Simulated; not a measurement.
What does the program print for the nuclei with this input?

The cell is a Materials Project structure (computed, not necessarily an observed phase), taken as it stands.

```yaml
crystal:
  lattice:
    - [10.73079035, 0.0, 0.0]
    - [0.0, 10.73079035, 0.0]
    - [0.0, 0.0, 10.73079035]
  atoms:
    - { symbol: Cs, position: [0.17976957, 0.67976957, 0.82023043] }
    - { symbol: Cs, position: [0.31152614, 0.68847386, 0.18847386] }
    - { symbol: Cs, position: [0.92991102, 0.42991102, 0.07008898] }
    - { symbol: Cs, position: [0.81152614, 0.81152614, 0.81152614] }
    - { symbol: Cs, position: [0.42991102, 0.07008898, 0.92991102] }
    - { symbol: Cs, position: [0.67976957, 0.82023043, 0.17976957] }
    - { symbol: Cs, position: [0.57008898, 0.57008898, 0.57008898] }
    - { symbol: Cs, position: [0.82023043, 0.17976957, 0.67976957] }
    - { symbol: Cs, position: [0.68847386, 0.18847386, 0.31152614] }
    - { symbol: Cs, position: [0.07008898, 0.92991102, 0.42991102] }
    - { symbol: Cs, position: [0.18847386, 0.31152614, 0.68847386] }
    - { symbol: Cs, position: [0.32023043, 0.32023043, 0.32023043] }
    - { symbol: Bi, position: [0.5286244, 0.4713756, 0.9713756] }
    - { symbol: Bi, position: [0.0286244, 0.0286244, 0.0286244] }
    - { symbol: Bi, position: [0.9713756, 0.5286244, 0.4713756] }
    - { symbol: Bi, position: [0.4713756, 0.9713756, 0.5286244] }
    - { symbol: Se, position: [0.29200192, 0.39687651, 0.99605817] }
    - { symbol: Se, position: [0.79200192, 0.10312349, 0.00394183] }
    - { symbol: Se, position: [0.70799808, 0.89687651, 0.50394183] }
    - { symbol: Se, position: [0.99605817, 0.29200192, 0.39687651] }
    - { symbol: Se, position: [0.89687651, 0.50394183, 0.70799808] }
    - { symbol: Se, position: [0.10312349, 0.00394183, 0.79200192] }
    - { symbol: Se, position: [0.20799808, 0.60312349, 0.49605817] }
    - { symbol: Se, position: [0.39687651, 0.99605817, 0.29200192] }
    - { symbol: Se, position: [0.60312349, 0.49605817, 0.20799808] }
    - { symbol: Se, position: [0.50394183, 0.70799808, 0.89687651] }
    - { symbol: Se, position: [0.00394183, 0.79200192, 0.10312349] }
    - { symbol: Se, position: [0.49605817, 0.20799808, 0.60312349] }
kpoints:
  mp_grid: { grid: [3, 3, 3] }
scf:
  occupations: { method: fermi_dirac, width: 0.02 }
hamiltonian:
  xc: pbe
  pseudopotentials: { kind: paw }
output:
  forces: true
  stress: true
  populations: true
  efg:
    quadrupole_moments_barn: { Cs: -0.00343, Bi: -0.516 }
    contact_densities: true
```

```sh
dft run input.yaml --threads 1 --pin off --max-ram 3072MiB --backend cpu --events-out ev --progress --plain --runs-dir out
```

Of the output, the block on the nuclei alone is shown; the set-up, the SCF iterations, energies, forces and stress are cut. One atom of each set with nearly equal values is shown.

```
--- PAW observables at the nuclei: V_zz in 10²¹ V/m², potentials from the cell's mean, atoms counted from 1 ---
  atom   1  Cs V_zz =    +2.533232   η = 0.0000   by run symmetry: allowed   C_q = -0.2101 MHz
            electrostatic potential = -9373.256094 V   contact ρ = 1900609.770134 e/Å³
  atom   2  Cs V_zz =    -4.370147   η = 0.0000   by run symmetry: allowed   C_q = +0.3624 MHz
            electrostatic potential = -9373.192322 V   contact ρ = 1900608.965169 e/Å³
  atom   3  Cs V_zz =    -1.662210   η = 0.0000   by run symmetry: allowed   C_q = +0.1379 MHz
            electrostatic potential = -9372.508848 V   contact ρ = 1900604.564112 e/Å³
  atom  13  Bi V_zz =   -26.461713   η = 0.0000   by run symmetry: allowed   C_q = +330.1581 MHz
            electrostatic potential = -17823.935287 V   contact ρ = 17906360.419604 e/Å³
  atom  17  Se V_zz =   +31.316670   η = 0.1408   by run symmetry: allowed
            electrostatic potential = -4708.701569 V   contact ρ = 262879.897613 e/Å³
```

Hardware: 1 thread of Arm Neoverse V2 (aarch64; 8 cores open to the job, memory cap 3.0 GiB, no GPU), a shared host with a load of 0.7 a core. Wall time 3.2 min, CPU time 3.2 min, peak memory 2 GiB.

Spin–orbit coupling is left out, which by the program's warning shifts gradients at and beside heavy atoms such as Bi by some per cent, and by up to a factor of two.
